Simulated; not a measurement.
Set up this calculation, as the native input.

| Item | Value |
| --- | --- |
| Task | relaxation of cell and atoms |
| Functional | PBE |
| Potentials or basis | built-in PAW |
| Cutoff | 420 eV (not typed: the program's choice for these potentials) |
| k mesh | 7 × 7 × 7 |
| Occupations | fermi-dirac, width 0.05 eV |
| Spin | no spin polarisation |
| Hubbard terms | Ta d U = 5 eV |
| Hubbard projectors | ortho-atomic (the default) |
| Double counting | fll (the default) |

TaF3:

```
CELL_PARAMETERS angstrom
3.90120 0.00000 0.00000
0.00000 3.90120 0.00000
0.00000 0.00000 3.90120
ATOMIC_POSITIONS crystal
Ta 0.00000 0.00000 0.00000
F 0.00000 0.00000 0.50000
F 0.00000 0.50000 0.00000
F 0.50000 0.00000 0.00000
```

These files were run (other wordings do the same):

input.yaml

```yaml
crystal:
  lattice:
    - [3.9012, 0.0, 0.0]
    - [0.0, 3.9012, 0.0]
    - [0.0, 0.0, 3.9012]
  atoms:
    - { symbol: Ta, position: [0.0, 0.0, 0.0] }
    - { symbol: F, position: [0.0, 0.0, 0.5] }
    - { symbol: F, position: [0.0, 0.5, 0.0] }
    - { symbol: F, position: [0.5, 0.0, 0.0] }
hamiltonian:
  xc: pbe
  pseudopotentials: { kind: paw }
  hubbard: { sites: [{ species: Ta, l: d, u_eff: 5.0 }] }
kpoints:
  mp_grid: { grid: [7, 7, 7] }
scf:
  occupations: { method: fermi_dirac, width: 0.05 }
output:
  forces: true
  stress: true
  eigenvalues: true
relax:
  f_tol: 0.01
  max_steps: 40
  cell: { stress_tol: 0.05 }
```

Potentials or basis: built-in PAW.

Launch:

```sh
$ dft run input.yaml --threads 2 --pin off --max-ram 5632MiB --backend cpu --events-out ev --progress --plain --runs-dir out
```

It gave:

```json
{"Relaxed volume": "17.94 Å³/atom", "Relaxed cell": "a = 4.156 Å, b = 4.156 Å, c = 4.156 Å, α = 90.00°, β = 90.00°, γ = 90.00°", "Space group after relaxing (to 0.05 Å)": "Pm-3m (No. 221)", "Energy gained by relaxing": "229.2 meV/atom", "Ionic steps": "10", "Pressure after relaxing": "0.0 GPa", "Band gap on the k mesh": "none (metal or under the smearing width)"}
```

Caveat: the electronic state changed during the relaxation; the volume moved by over 15 %; the plane-wave basis is chosen anew once the cell has moved, so the energies of steps on either side of that aren't comparable; the pressure holds a Pulay correction of +0.5 GPa for the finite cutoff; U without spin polarisation on a metal has little footing.

It took 13 s on 2 threads of Arm Neoverse V1, on a shared host, peak memory 0.35 GiB.
